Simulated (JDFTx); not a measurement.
ScS under changes of volume

One of the cells (17.233 Å³/atom); the others are scaled copies at fixed shape and fractional positions:

```
CELL_PARAMETERS angstrom
0.00000 2.58300 2.58300
2.58300 0.00000 2.58300
2.58300 2.58300 0.00000
ATOMIC_POSITIONS crystal
Sc 0.50000 0.50000 0.50000
S 0.00000 0.00000 0.00000
```

```yaml
Program: JDFTx 1.7.0 (patched build)
Functional: PBE
Potentials_or_basis: PseudoDojo-SR-PBE-0.5-standard with smoothed tails
Cutoff: 1061 eV
Density_cutoff: 8490 eV
k_mesh: 9 × 9 × 9
Occupations: fermi-dirac, width 0.05 eV
Spin: no spin polarisation
```

```tsv
volume (Å³/atom)	energy over the lowest point (meV/atom)	pressure (GPa)
16.199	48.17	11.0
16.544	27.76	8.1
16.889	13.32	5.4
17.233	4.24	3.1
17.578	0.00	0.9
17.923	0.14	-1.0
18.267	?	?
```

**Question.** What does the run at 18.267 Å³/atom give?

**Answer.** Energy over the lowest point 4.23 meV/atom; pressure -2.8 GPa.

Worked out: A Birch-Murnaghan fit of order 3 (a polynomial in V^(-2/3)) to the other rows has its minimum at 17.74 Å³/atom with B0 = V·E''(V) = 100 GPa and B' = 4.2. It gives 4.23 meV/atom at 18.267 Å³/atom, against the run's 4.23, and -dE/dV = -2.8 GPa, against -2.8.

Energies are extrapolated to zero smearing.

Cost: 7 timed runs behind this (PBE equation of state; inputs of 2 atoms) took 61 to 67 s of wall time each (median 63 s), on one thread of Arm Neoverse V2. Launch command: `jdftx -c 1 -i ScS.in -o ScS.out`. The hosts were shared, so the times are rough.
